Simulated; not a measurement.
The system is CrTe2.

```xyz
3
Lattice="3.8633 0.0000 0.0000 -1.9316 3.3457 0.0000 0.0000 0.0000 6.1996" Properties=species:S:1:pos:R:3 pbc="T T T"
Te    1.9316    1.1152    4.6365
Te    0.0000    2.2305    1.5631
Cr    0.0000    0.0000    3.0998
```

The cell is a database's computed one.

Alike in all runs: program unnamed; functional PBEsol; potentials or basis built-in PAW; cutoff 420 eV (not typed: the program's choice for these potentials); k mesh 8 × 8 × 5; occupations fermi-dirac, width 0.05 eV.

The same cell was started in several ways:

| start | free energy over the lowest (meV/atom) | net moment (μB) | site or absolute moments (μB) | gap |
| --- | --- | --- | --- | --- |
| no spin polarisation | 287.8 | - | - | none (metal or under the smearing width) |
| collinear spin, ferromagnetic start of up to 4.5 μB | 0.0 | 2.52 | Te -0.14; Cr +2.73 | none (metal or under the smearing width) |
| collinear spin, ferromagnetic start of up to 3 μB | 0.0 | 2.52 | Te -0.14; Cr +2.73 | none (metal or under the smearing width) |
| collinear spin, random start of up to 2.91 μB | 0.0 | -2.52 | Te +0.14; Cr -2.73 | none (metal or under the smearing width) |

Allowing spin polarisation gains 288 meV/atom. A still lower state may exist.

Caveats: a cell with one magnetic atom can't hold antiferromagnetic order, which such compounds often take (some runs).

Time and hardware: 4 timed runs behind this (PBEsol single point; inputs of 3 atoms) took 2.9 to 9.4 s of wall time each, on 2 threads of Arm Neoverse V2. Launch command: `dft run input.yaml --threads 2 --pin off --max-ram 5632MiB --backend cpu --events-out ev --progress --plain --runs-dir out`. The hosts were shared, and the program was a development build.
